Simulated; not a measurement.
## Barrier of one jump, F in AlGaP2

Method: DFT PBE, scalar-relativistic, plane waves, PAW. Run with 420 eV cutoff, 3×3×3 k-mesh, Gaussian smearing of 0.02 eV, no spin polarisation.

Host crystal, relaxed:

```cif
data_structure
_symmetry_space_group_name_H-M 'P 1'
_symmetry_Int_Tables_number 1
_cell_length_a 3.8961
_cell_length_b 3.8961
_cell_length_c 5.5020
_cell_angle_alpha 90.000
_cell_angle_beta 90.000
_cell_angle_gamma 90.000
_cell_volume 83.52
loop_
_atom_site_label
_atom_site_type_symbol
_atom_site_fract_x
_atom_site_fract_y
_atom_site_fract_z
_atom_site_occupancy
Al1 Al 0.50000 0.50000 0.50000 1
Ga1 Ga 0.00000 0.00000 0.00000 1
P1 P 0.00000 0.50000 0.25116 1
P2 P 0.50000 0.00000 0.74884 1
```

In a supercell of 16 host sites with charge -1, interstitial F hops to an equivalent place, moving 3.55 Å between the relaxed ends. Climbing-image nudged elastic band at fixed cell with images 0 (start) to 6 (end), the path measured over all atoms, converged to 0.05 eV/Å; the order of the saddle wasn't checked, and the small cell leaves errors of about a tenth of an eV.

Supercell rows in host cell vectors: 1 1 1; 1 -1 -1; -1 1 -1. F was set at (0.000, 0.500, 0.750) of the host cell.

At the relaxed start F has 2 Al at 1.95 Å.

(1) What barrier does the band give, and what surrounds the atom at the top?

Answers

(1) 1.33 eV at image 3, where F has 1 Al at 1.87 Å, 2 P at 2.42 Å.

Cost: 1 run of about 55 core-minutes, on Arm Neoverse V1 (shared hosts).